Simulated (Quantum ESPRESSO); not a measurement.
# ScS (Fm-3m) in Quantum ESPRESSO: further runs

Runs on ScS. Level: LDA. Tasks: single point, equation of state.

All numbers are computed with Quantum ESPRESSO 7.5; they aren't measurements. Logs are shortened: lines on timing, memory, paths and dates and some standing lists are left out, and cuts for length are marked.

## 1. The crystal as given

The structure is cubic, space group Fm-3m (No. 225). Conventional cell: a = 5.166 Å, b = 5.166 Å, c = 5.166 Å, α = 90.00°, β = 90.00°, γ = 90.00°. Sc (site symmetry m-3m) is surrounded by 6 S at 2.58 Å. Around S (site symmetry m-3m) lie 6 Sc at 2.58 Å.

## 2. Single point, LDA, 16.20 Å³/atom

The input, pw.in:

```
&CONTROL
  calculation = 'scf'
  prefix = 'pwscf'
  outdir = './tmp'
  pseudo_dir = './pseudo'
  tprnfor = .true.
  tstress = .true.
  disk_io = 'nowf'
/
&SYSTEM
  ibrav = 0
  nat = 2
  ntyp = 2
  ecutwfc = 78
  nbnd = 15
  occupations = 'smearing'
  smearing = 'fd'
  degauss = 0.00367493
/
&ELECTRONS
  conv_thr = 4d-10
  electron_maxstep = 120
  mixing_beta = 0.5
/
ATOMIC_SPECIES
Sc    44.9559 Sc.upf
S     32.0600 S.upf
CELL_PARAMETERS angstrom
   0.0000000000    2.5302709188    2.5302709188
   2.5302709188    0.0000000000    2.5302709188
   2.5302709188    2.5302709188    0.0000000000
ATOMIC_POSITIONS crystal
Sc     0.5000000000    0.5000000000    0.5000000000
S      0.0000000000    0.0000000000    0.0000000000
K_POINTS automatic
9 9 9 0 0 0
```

Potentials or basis: PseudoDojo 0.4.1 SR LDA standard.

Started as:

```sh
$ OMP_NUM_THREADS=1 pw.x -in pw.in > pw.out
```

pw.out:

```text
This program is part of the open-source Quantum ESPRESSO suite
     for quantum simulation of materials; please cite
[... 9 lines left out ...]
     --------------------
     sticks:   dense  smooth     PW     G-vecs:    dense   smooth      PW
     Sum         967     967    301                20179    20179    3383

     Using Slab Decomposition

     bravais-lattice index     =            0
     lattice parameter (alat)  =       6.7621  a.u.
     unit-cell volume          =     218.6390 (a.u.)^3
     number of atoms/cell      =            2
     number of atomic types    =            2
     number of electrons       =        17.00
     number of Kohn-Sham states=           15
     kinetic-energy cutoff     =      78.0000  Ry
     charge density cutoff     =     312.0000  Ry
     scf convergence threshold =      4.0E-10
     mixing beta               =       0.5000
     number of iterations used =            8  plain     mixing
     Exchange-correlation= SLA  PW   NOGX NOGC
                           (   1   4   0   0   0   0   0)

     celldm(1)=   6.762089  celldm(2)=   0.000000  celldm(3)=   0.000000
     celldm(4)=   0.000000  celldm(5)=   0.000000  celldm(6)=   0.000000

     crystal axes: (cart. coord. in units of alat)
               a(1) = (   0.000000   0.707107   0.707107 )
               a(2) = (   0.707107   0.000000   0.707107 )
               a(3) = (   0.707107   0.707107   0.000000 )

     reciprocal axes: (cart. coord. in units 2 pi/alat)
               b(1) = ( -0.707107  0.707107  0.707107 )
               b(2) = (  0.707107 -0.707107  0.707107 )
               b(3) = (  0.707107  0.707107 -0.707107 )

     PseudoPot. # 1 for Sc read from file:
     Sc.upf
     Pseudo is Norm-conserving + core correction, Zval = 11.0
     Generated using ONCVPSP code by D. R. Hamann
     Using radial grid of 1622 points,  6 beta functions with:
                l(1) =   0
                l(2) =   0
                l(3) =   1
                l(4) =   1
                l(5) =   2
                l(6) =   2

     PseudoPot. # 2 for S  read from file:
     S.upf
     Pseudo is Norm-conserving + core correction, Zval =  6.0
     Generated using ONCVPSP code by D. R. Hamann
     Using radial grid of 1132 points,  6 beta functions with:
                l(1) =   0
                l(2) =   0
                l(3) =   1
                l(4) =   1
                l(5) =   2
                l(6) =   2

     atomic species   valence    mass     pseudopotential
     Sc               11.00    44.95590     Sc( 1.00)
     S                 6.00    32.06000     S ( 1.00)

     48 Sym. Ops., with inversion, found

   Cartesian axes

     site n.     atom                  positions (alat units)
         1        Sc     tau(   1) = (   0.7071068   0.7071068   0.7071068  )
         2        S      tau(   2) = (   0.0000000   0.0000000   0.0000000  )

     number of k points=    35  Fermi-Dirac smearing, width (Ry)=  0.0037
                       cart. coord. in units 2pi/alat
        k(    1) = (   0.0000000   0.0000000   0.0000000), wk =   0.0027435
        k(    2) = (   0.0785674   0.0785674  -0.0785674), wk =   0.0219479
        k(    3) = (   0.1571348   0.1571348  -0.1571348), wk =   0.0219479
        k(    4) = (   0.2357023   0.2357023  -0.2357023), wk =   0.0219479
        k(    5) = (   0.3142697   0.3142697  -0.3142697), wk =   0.0219479
        k(    6) = (   0.1571348   0.0000000  -0.0000000), wk =   0.0164609
[... 27 lines left out ...]
        k(   34) = (  -0.0000000  -0.4714045   0.6285394), wk =   0.0658436
        k(   35) = (  -0.0785674  -0.3928371   0.7071068), wk =   0.0658436

     Dense  grid:    20179 G-vectors     FFT dimensions: (  40,  40,  40)

     Initial potential from superposition of free atoms

     starting charge      16.9977, renormalised to      17.0000
     Starting wfcs are   14 randomized atomic wfcs +    1 random wfcs

     Self-consistent Calculation

     iteration #  1     ecut=    78.00 Ry     beta= 0.50
     Davidson diagonalization with overlap
     ethr =  1.00E-02,  avg # of iterations =  4.3

     Threshold (ethr) on eigenvalues was too large:
     Diagonalizing with lowered threshold

     Davidson diagonalization with overlap
     ethr =  2.10E-04,  avg # of iterations =  3.3

     total energy              =    -119.13898989 Ry
     estimated scf accuracy    <       0.04048809 Ry

     iteration #  2     ecut=    78.00 Ry     beta= 0.50
     Davidson diagonalization with overlap
     ethr =  2.38E-04,  avg # of iterations =  2.3

     total energy              =    -119.14924926 Ry
     estimated scf accuracy    <       0.00703202 Ry

     iteration #  3     ecut=    78.00 Ry     beta= 0.50
     Davidson diagonalization with overlap
     ethr =  4.14E-05,  avg # of iterations =  2.5

     total energy              =    -119.15047630 Ry
     estimated scf accuracy    <       0.00053015 Ry

     iteration #  4     ecut=    78.00 Ry     beta= 0.50
     Davidson diagonalization with overlap
     ethr =  3.12E-06,  avg # of iterations =  4.3

     total energy              =    -119.15049457 Ry
     estimated scf accuracy    <       0.00001737 Ry

     iteration #  5     ecut=    78.00 Ry     beta= 0.50
     Davidson diagonalization with overlap
     ethr =  1.02E-07,  avg # of iterations =  2.8

     total energy              =    -119.15050045 Ry
     estimated scf accuracy    <       0.00000316 Ry

     iteration #  6     ecut=    78.00 Ry     beta= 0.50
     Davidson diagonalization with overlap
     ethr =  1.86E-08,  avg # of iterations =  2.4

     total energy              =    -119.15050128 Ry
     estimated scf accuracy    <       0.00000007 Ry

     iteration #  7     ecut=    78.00 Ry     beta= 0.50
     Davidson diagonalization with overlap
     ethr =  4.26E-10,  avg # of iterations =  2.5

     End of self-consistent calculation

          k = 0.0000 0.0000 0.0000 (  2637 PWs)   bands (ev):

   -36.5294 -15.4192 -15.4192 -15.4192  -2.6915  10.2045  10.2045  10.2045
    12.6404  12.6404  12.6404  13.2042  13.2042  16.2518  21.8690

          k = 0.0786 0.0786-0.0786 (  2574 PWs)   bands (ev):

   -36.5264 -15.4520 -15.4219 -15.4219  -2.5329   9.3148   9.7183   9.7183
    12.8774  12.8774  12.9255  13.8561  13.8561  16.9151  21.7760

          k = 0.1571 0.1571-0.1571 (  2559 PWs)   bands (ev):

   -36.5188 -15.5337 -15.4289 -15.4289  -2.1008   7.7311   8.9186   8.9186
    13.3195  13.4299  13.4299  15.2405  15.2405  18.0062  21.2873

          k = 0.2357 0.2357-0.2357 (  2545 PWs)   bands (ev):

   -36.5101 -15.6243 -15.4367 -15.4367  -1.5348   6.2940   8.2907   8.2907
    13.8932  14.1956  14.1956  16.7221  16.7221  17.5006  20.9736

          k = 0.3143 0.3143-0.3143 (  2539 PWs)   bands (ev):

   -36.5044 -15.6822 -15.4419 -15.4419  -1.0967   5.4091   7.9589   7.9589
    14.8092  14.8654  14.8654  16.1068  17.9208  17.9208  19.5886

          k = 0.1571 0.0000-0.0000 (  2573 PWs)   bands (ev):

   -36.5254 -15.4501 -15.4289 -15.4289  -2.4875   8.8812   9.8149   9.8149
    12.3245  13.3062  13.3600  13.3600  14.2102  17.2794  21.9272

          k = 0.2357 0.0786-0.0786 (  2564 PWs)   bands (ev):

   -36.5193 -15.5097 -15.4391 -15.4340  -2.1680   7.8313   9.1006   9.2764
    12.4053  13.5876  13.9052  14.3651  15.1933  18.4632  21.5062

          k = 0.3143 0.1571-0.1571 (  2544 PWs)   bands (ev):

   -36.5110 -15.5929 -15.4477 -15.4430  -1.6761   6.6802   8.2974   8.6191
    12.9258  14.2927  14.4913  15.5565  16.5357  18.4714  20.9836

          k = 0.3928 0.2357-0.2357 (  2536 PWs)   bands (ev):

   -36.5044 -15.6578 -15.4546 -15.4508  -1.2140   5.7637   7.8615   8.1441
    13.7202  14.9484  15.1366  16.6234  16.6648  18.2732  19.6528

          k =-0.2357-0.3928 0.3928 (  2534 PWs)   bands (ev):

   -36.5025 -15.6758 -15.4632 -15.4468  -1.0596   5.4841   7.7981   7.9515
    14.5323  14.8906  15.0755  16.3554  17.4372  17.7810  19.8559

          k =-0.1571-0.3143 0.3143 (  2541 PWs)   bands (ev):

   -36.5063 -15.6399 -15.4640 -15.4377  -1.3337   5.9987   8.0685   8.0753
    14.0292  14.2238  15.0354  16.1115  17.2187  17.9201  20.5242

          k =-0.0786-0.2357 0.2357 (  2557 PWs)   bands (ev):

   -36.5139 -15.5666 -15.4557 -15.4277  -1.8337   7.0789   8.4788   8.6515
    13.4866  13.5319  14.2798  14.9421  16.6334  18.2384  21.0813

          k =-0.0000-0.1571 0.1571 (  2569 PWs)   bands (ev):

   -36.5218 -15.4919 -15.4393 -15.4214  -2.2904   8.3383   9.1054   9.3778
    12.9813  13.2061  13.4854  13.9832  15.1090  17.7997  21.5121

          k = 0.3143 0.0000-0.0000 (  2557 PWs)   bands (ev):

   -36.5153 -15.5208 -15.4536 -15.4536  -2.0157   7.2855   9.2915   9.2915
    11.6422  13.5753  14.6388  14.6388  15.2038  19.8142  21.3901

          k = 0.3928 0.0786-0.0786 (  2545 PWs)   bands (ev):
[... 56 lines left out ...]
   -36.5130 -15.5546 -15.4655 -15.4384  -1.8414   7.0586   8.6737   8.7657
    12.5112  14.0091  14.4809  14.8062  16.2002  19.1644  21.1183

          k = 0.3928 0.2357-0.0786 (  2541 PWs)   bands (ev):

   -36.5057 -15.6096 -15.4859 -15.4481  -1.4333   6.3543   8.0231   8.2893
    13.0722  14.5911  15.0841  15.4087  17.0123  18.8208  20.0648

          k =-0.2357-0.3928 0.5500 (  2539 PWs)   bands (ev):

   -36.5010 -15.6468 -15.4936 -15.4581  -1.1380   5.8924   7.6381   8.0324
    13.8477  14.7836  15.1923  16.2001  16.9131  18.2290  20.0893

          k = 0.4714 0.1571-0.0000 (  2543 PWs)   bands (ev):

   -36.5030 -15.5995 -15.4954 -15.4728  -1.4713   6.4836   8.3727   8.4511
    11.9973  14.4017  15.3943  15.4067  16.5844  18.5801  20.4809

          k =-0.1571-0.4714 0.6285 (  2539 PWs)   bands (ev):

   -36.4986 -15.6135 -15.5214 -15.4823  -1.2523   6.4428   7.6393   8.1661
    12.7449  15.0063  15.1526  15.5490  16.5094  18.8156  20.1974

          k =-0.0786-0.3928 0.5500 (  2544 PWs)   bands (ev):

   -36.4976 -15.6096 -15.5435 -15.4775  -1.1490   6.4253   7.2880   8.0015
    13.7100  14.3774  15.3598  15.7863  16.2603  19.1630  20.5516

          k =-0.0000-0.3143 0.4714 (  2540 PWs)   bands (ev):

   -36.5004 -15.6096 -15.5301 -15.4620  -1.2207   6.2901   7.5958   8.0020
    13.6910  14.7435  15.0484  15.2599  17.1084  18.9690  20.4472

          k =-0.0786-0.5500 0.7071 (  2538 PWs)   bands (ev):

   -36.4965 -15.6148 -15.5149 -15.5029  -1.3482   6.6379   8.1993   8.2924
    11.7191  14.6302  15.3361  15.5795  16.1642  17.7336  21.7608

          k =-0.0000-0.4714 0.6285 (  2545 PWs)   bands (ev):

   -36.4958 -15.5952 -15.5510 -15.4977  -1.2353   6.8778   7.3239   8.0991
    12.6259  14.9503  15.2193  15.5529  15.7891  18.9141  21.2789

          k =-0.0786-0.3928 0.7071 (  2536 PWs)   bands (ev):

   -36.4961 -15.5864 -15.5525 -15.5039  -1.1924   6.8438   7.3859   7.7233
    13.5027  14.3097  15.1941  15.5695  15.8919  20.2017  20.6604

     the Fermi energy is    13.0131 ev

!    total energy              =    -119.15050130 Ry
     estimated scf accuracy    <          2.2E-10 Ry
     smearing contrib. (-TS)   =      -0.00054951 Ry
     internal energy E=F+TS    =    -119.14995179 Ry

     The total energy is F=E-TS. E is the sum of the following terms:
     one-electron contribution =     -27.01767058 Ry
     hartree contribution      =      20.87479090 Ry
     xc contribution           =     -22.69392309 Ry
     ewald contribution        =     -90.31314902 Ry

     convergence has been achieved in   7 iterations

     Forces acting on atoms (cartesian axes, Ry/au):

     atom    1 type  1   force =     0.00000000    0.00000000   -0.00000000
     atom    2 type  2   force =     0.00000000   -0.00000000    0.00000000

     Total force =     0.000000     Total SCF correction =     0.000000

     Computing stress (Cartesian axis) and pressure

          total   stress  (Ry/bohr**3)                   (kbar)     P=       26.57
   0.00018059  -0.00000000  -0.00000000           26.57       -0.00       -0.00
  -0.00000000   0.00018059   0.00000000           -0.00       26.57        0.00
   0.00000000   0.00000000   0.00018059            0.00        0.00       26.57

=------------------------------------------------------------------------------=
   JOB DONE.
=------------------------------------------------------------------------------=
```

Run time: 18 s. Hardware: 1 thread of Arm Neoverse V1, shared host; peak memory 0.06 GiB.

What came out:

- Free energy: -1621.1252 eV
- Pressure: 2.7 GPa
- Band gap on the k mesh: none (metal or under the smearing width)

## 3. Single point, LDA, 16.54 Å³/atom

Changes to pw.in since step 2:

```diff
@@ -28,5 +28,5 @@
 CELL_PARAMETERS angstrom
-   0.0000000000    2.5302709188    2.5302709188
-   2.5302709188    0.0000000000    2.5302709188
-   2.5302709188    2.5302709188    0.0000000000
+   0.0000000000    2.5480903152    2.5480903152
+   2.5480903152    0.0000000000    2.5480903152
+   2.5480903152    2.5480903152    0.0000000000
 ATOMIC_POSITIONS crystal
```

Potentials or basis: PseudoDojo 0.4.1 SR LDA standard.

Started as:

```sh
$ OMP_NUM_THREADS=1 pw.x -in pw.in > pw.out
```

It took 18 s on 1 thread of Arm Neoverse V1, shared host; peak memory 0.06 GiB.

It converged, with:

| Property | Result |
| --- | --- |
| Free energy | -1621.1310 eV |
| Pressure | 0.0 GPa |
| Band gap on the k mesh | none (metal or under the smearing width) |

## 4. Single point, LDA, 16.89 Å³/atom

Changes to pw.in since step 3:

```diff
@@ -28,5 +28,5 @@
 CELL_PARAMETERS angstrom
-   0.0000000000    2.5480903152    2.5480903152
-   2.5480903152    0.0000000000    2.5480903152
-   2.5480903152    2.5480903152    0.0000000000
+   0.0000000000    2.5656639072    2.5656639072
+   2.5656639072    0.0000000000    2.5656639072
+   2.5656639072    2.5656639072    0.0000000000
 ATOMIC_POSITIONS crystal
```

Started as:

```sh
$ OMP_NUM_THREADS=1 pw.x -in pw.in > pw.out
```

Run time: 20 s. Hardware: 1 thread of Arm Neoverse V1, shared host; peak memory 0.06 GiB.

The run converged. Its results:

```yaml
Free_energy: -1621.1261 eV
Pressure: -2.3 GPa
Band_gap_on_the_k_mesh: none (metal or under the smearing width)
```

## 5. Single point, LDA, 17.23 Å³/atom

Changes to pw.in since step 4:

```diff
@@ -28,5 +28,5 @@
 CELL_PARAMETERS angstrom
-   0.0000000000    2.5656639072    2.5656639072
-   2.5656639072    0.0000000000    2.5656639072
-   2.5656639072    2.5656639072    0.0000000000
+   0.0000000000    2.5830000000    2.5830000000
+   2.5830000000    0.0000000000    2.5830000000
+   2.5830000000    2.5830000000    0.0000000000
 ATOMIC_POSITIONS crystal
```

Started as:

```sh
$ OMP_NUM_THREADS=1 pw.x -in pw.in > pw.out
```

It took 22 s on 1 thread of Arm Neoverse V1, shared host; peak memory 0.06 GiB.

It converged, with:

```yaml
Free_energy: -1621.1117 eV
Pressure: -4.4 GPa
Band_gap_on_the_k_mesh: none (metal or under the smearing width)
```

## 6. Single point, LDA, 17.58 Å³/atom

Changes to pw.in since step 5:

```diff
@@ -28,5 +28,5 @@
 CELL_PARAMETERS angstrom
-   0.0000000000    2.5830000000    2.5830000000
-   2.5830000000    0.0000000000    2.5830000000
-   2.5830000000    2.5830000000    0.0000000000
+   0.0000000000    2.6001064588    2.6001064588
+   2.6001064588    0.0000000000    2.6001064588
+   2.6001064588    2.6001064588    0.0000000000
 ATOMIC_POSITIONS crystal
```

Potentials or basis: PseudoDojo 0.4.1 SR LDA standard.

Started as:

```sh
$ OMP_NUM_THREADS=1 pw.x -in pw.in > pw.out
```

It took 23 s on 1 thread of Arm Neoverse V1, shared host; peak memory 0.07 GiB.

Results (log left out):

```yaml
Free_energy: -1621.0888 eV
Pressure: -6.3 GPa
Band_gap_on_the_k_mesh: none (metal or under the smearing width)
```

## 7. Single point, LDA, 17.92 Å³/atom

Changes to pw.in since step 6:

```diff
@@ -28,5 +28,5 @@
 CELL_PARAMETERS angstrom
-   0.0000000000    2.6001064588    2.6001064588
-   2.6001064588    0.0000000000    2.6001064588
-   2.6001064588    2.6001064588    0.0000000000
+   0.0000000000    2.6169907401    2.6169907401
+   2.6169907401    0.0000000000    2.6169907401
+   2.6169907401    2.6169907401    0.0000000000
 ATOMIC_POSITIONS crystal
```

Started as:

```sh
$ OMP_NUM_THREADS=1 pw.x -in pw.in > pw.out
```

Run time: 22 s. Hardware: 1 thread of Arm Neoverse V1, shared host; peak memory 0.07 GiB.

It converged, with:

```yaml
Free_energy: -1621.0581 eV
Pressure: -8.0 GPa
Band_gap_on_the_k_mesh: none (metal or under the smearing width)
```

## 8. Single point, LDA, 18.27 Å³/atom

Changes to pw.in since step 7:

```diff
@@ -28,5 +28,5 @@
 CELL_PARAMETERS angstrom
-   0.0000000000    2.6169907401    2.6169907401
-   2.6169907401    0.0000000000    2.6169907401
-   2.6169907401    2.6169907401    0.0000000000
+   0.0000000000    2.6336599203    2.6336599203
+   2.6336599203    0.0000000000    2.6336599203
+   2.6336599203    2.6336599203    0.0000000000
 ATOMIC_POSITIONS crystal
```

Started as:

```sh
$ OMP_NUM_THREADS=1 pw.x -in pw.in > pw.out
```

Run time: 22 s. Hardware: 1 thread of Arm Neoverse V1, shared host; peak memory 0.07 GiB.

It converged, with:

| Property | Result |
| --- | --- |
| Free energy | -1621.0206 eV |
| Pressure | -9.5 GPa |
| Band gap on the k mesh | none (metal or under the smearing width) |

## 9. Equation of state, LDA

Potentials or basis: PseudoDojo 0.4.1 SR LDA standard.

This step only gathers the single runs of the series.

What came out:

* Equilibrium volume: 16.55 Å³/atom
* Bulk modulus: 119 GPa
* Pressure derivative of the bulk modulus: 4.3

Energy against volume, from the lowest point:
```
volume (Å³/atom)  energy (meV/atom)
          16.199               2.91
          16.544               0.00
          16.889               2.42
          17.233               9.62
          17.578              21.11
          17.923              36.43
          18.267              55.19
```
